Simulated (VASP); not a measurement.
# CaF2 (Fluorite) (Fm-3m) in VASP: further runs, part 2 of 2

VASP 6.6.1.

## 4. Single point, PBE

This run uses another cell than the first one, of 13.58 Å³/atom, 0.974 times its volume.

Contents of INCAR:

```
PREC     = Accurate       # precision mode
ENCUT    = 520            # plane-wave cutoff, eV
EDIFF    = 1E-6           # SCF threshold, eV
ISMEAR   = 0              # smearing method
SIGMA    = 0.1            # smearing width, eV
LREAL    = F              # projectors in reciprocal space
LASPH    = T              # aspherical terms in the spheres
NELM     = 60             # most SCF steps
ALGO     = Fast           # electronic algorithm
ISIF     = 2              # what is computed and relaxed
LWAVE    = F              # write WAVECAR
LCHARG   = T              # write CHGCAR
GGA      = PE             # functional
LELF     = T              # ELF
LVHAR    = T            
NBANDS   = 19             # bands
```

Contents of KPOINTS:

```
Automatic mesh
0
Gamma
  6 6 6
```

Contents of POSCAR:

```
CaF2
1.0
    0.0000000000      2.7310000000      2.7310000000
    2.7310000000      0.0000000000      2.7310000000
    2.7310000000      2.7310000000      0.0000000000
Ca F
1 2
Direct
    0.0000000000      0.0000000000      0.0000000000
    0.2500000000      0.2500000000      0.2500000000
    0.7500000000      0.7500000000      0.7500000000
```

Potentials or basis: VASP PAW PBE potentials, release 64 (Ca_sv, F).

The run is started by

```console
> cat potpaw_PBE.64/Ca_sv/POTCAR potpaw_PBE.64/F/POTCAR > POTCAR
> mpirun -np 1 vasp_std > vasp.out
```

OUTCAR:

```text
PREC = Accurate
   ENCUT = 520
   EDIFF = 1E-6
   ISMEAR = 0
   LREAL = F
   LASPH = T
   NELM = 60
   ISIF = 2
   GGA = PE

 ion  position               nearest neighbor table
   1  0.000  0.000  0.000-   3 2.37   3 2.37   3 2.37   2 2.37   3 2.37   2 2.37   2 2.37   2 2.37

   2  0.250  0.250  0.250-   1 2.37   1 2.37   1 2.37   1 2.37
   3  0.750  0.750  0.750-   1 2.37   1 2.37   1 2.37   1 2.37

  LATTYP: Found a face centered cubic cell.
 ALAT       =     5.4620000000

  Lattice vectors:

 A1 = (   0.0000000000,   2.7310000000,   2.7310000000)
 A2 = (   2.7310000000,   0.0000000000,   2.7310000000)
 A3 = (   2.7310000000,   2.7310000000,   0.0000000000)

Analysis of symmetry for initial positions (statically):
=====================================================================
 Subroutine PRICEL returns:
 Original cell was already a primitive cell.

 Routine SETGRP: Setting up the symmetry group for a
 face centered cubic supercell.

[... 158 lines left out ...]
  free energy    TOTEN  =       -17.32883773 eV

  energy without entropy =      -17.32883773  energy(sigma->0) =      -17.32883773

 E-fermi :  -0.3958     XC(G=0):  -9.6314

 val. band max:       -0.9675919324   @ k =   0.5000   0.5000   0.0000
 cond. band min:       6.3101823077   @ k =   0.0000   0.0000   0.0000
 fundamental gap:      7.2777742400
 Fermi energy:        -0.3958045869

 k-point     1 :       0.0000    0.0000    0.0000
  band No.  band energies     occupation
      1     -36.9943      2.00000
      2     -20.9016      2.00000
      3     -20.1310      2.00000
      4     -17.9333      2.00000
      5     -17.9333      2.00000
      6     -17.9333      2.00000
[... 329 lines left out ...]
      6     -17.4231      2.00000
[... 11 lines left out ...]
     18      13.5681      0.00000
     19      13.6146      0.00000

------------------------ aborting loop because EDIFF is reached ----------------------------------------

  FORCE on cell =-STRESS in cart. coord.  units (eV):
  Direction    XX          YY          ZZ          XY          YZ          ZX
  --------------------------------------------------------------------------------------
  -------------------------------------------------------------------------------------
  Total        0.6289977      0.6289977      0.6289977     -0.0000000      0.0000000      0.0000000
  in kB       24.7379979     24.7379979     24.7379979     -0.0000000      0.0000000      0.0000000
  external PRESSURE =      24.7379979 kB  Pullay stress =       0.0000000 kB

 VOLUME and BASIS-vectors are now :
 -----------------------------------------------------------------------------
  energy-cutoff  :      520.00
  volume of cell :       40.74
      direct lattice vectors                 reciprocal lattice vectors
     0.000000000  2.731000000  2.731000000    -0.183083120  0.183083120  0.183083120
     2.731000000  0.000000000  2.731000000     0.183083120 -0.183083120  0.183083120
     2.731000000  2.731000000  0.000000000     0.183083120  0.183083120 -0.183083120

 POSITION                                       TOTAL-FORCE (eV/Angst)
 -----------------------------------------------------------------------------------
      0.00000      0.00000      0.00000        -0.000000     -0.000000     -0.000000
      1.36550      1.36550      1.36550         0.000000      0.000000      0.000000
      4.09650      4.09650      4.09650        -0.000000     -0.000000     -0.000000
 -----------------------------------------------------------------------------------
    total drift:                                0.000000     -0.000000      0.000000

  FREE ENERGIE OF THE ION-ELECTRON SYSTEM (eV)
  ---------------------------------------------------
  free  energy   TOTEN  =       -17.3288377327 eV

  energy  without entropy=      -17.3288377327  energy(sigma->0) =      -17.32883773
```

stdout:

```text
POSCAR found type information on POSCAR CaF
 POSCAR found :  2 types and       3 ions
 scaLAPACK will be used
 LDA part: xc-table for (Slater+PW92), standard interpolation
 POSCAR, INCAR and KPOINTS ok, starting setup
 FFT: planning ... GRIDC
 FFT: planning ... GRID_SOFT
 FFT: planning ... GRID
 WAVECAR not read
 entering main loop
```

It took 26 s on 1 thread of Intel Xeon Platinum 8488C (Sapphire Rapids), shared host; peak memory 0.16 GiB.

What came out:

```yaml
Free_energy: -17.3288 eV
Pressure: 2.5 GPa
Band_gap_on_the_k_mesh: 7.28 eV, indirect (least direct gap 7.53 eV)
```

Levels at points of the mesh, in eV from the valence-band top:
```tsv
k point	band 10	band 11	band 12	band 13	band 14	band 15
(0.00, 0.00, 0.00)	-0.26	-0.26	-0.26	7.28	9.16	9.16
(0.50, 0.00, 0.00)	-1.24	-0.84	-0.84	9.38	9.38	9.74
(0.50, 0.50, 0.00)	-0.37	-0.37	0.00	8.12	9.51	10.08
```

A k mesh can miss the band edges.

## 5. Summary

| task | cell | k mesh | cutoff (eV) | smearing | gap on the mesh (eV) | pressure (GPa) |
| --- | --- | --- | --- | --- | --- | --- |
| single point | Fm-3m, 13.94 Å³/atom | 8 × 8 × 8 | 520 | gaussian 0.02 eV | 7.12 | 0.3 |
| relaxation of cell and atoms | relaxed | 8 × 8 × 8 | 600 | gaussian 0.02 eV | 7.11 | 0.0 |
| single point | Fm-3m, 13.58 Å³/atom | 6 × 6 × 6 | 520 | gaussian 0.1 eV | 7.28 | 2.5 |

Alike in all rows: level PBE; potentials or basis VASP PAW PBE potentials, release 64 (Ca_sv, F); no spin polarisation.

Absolute energies hang on the potentials; compare differences alone.
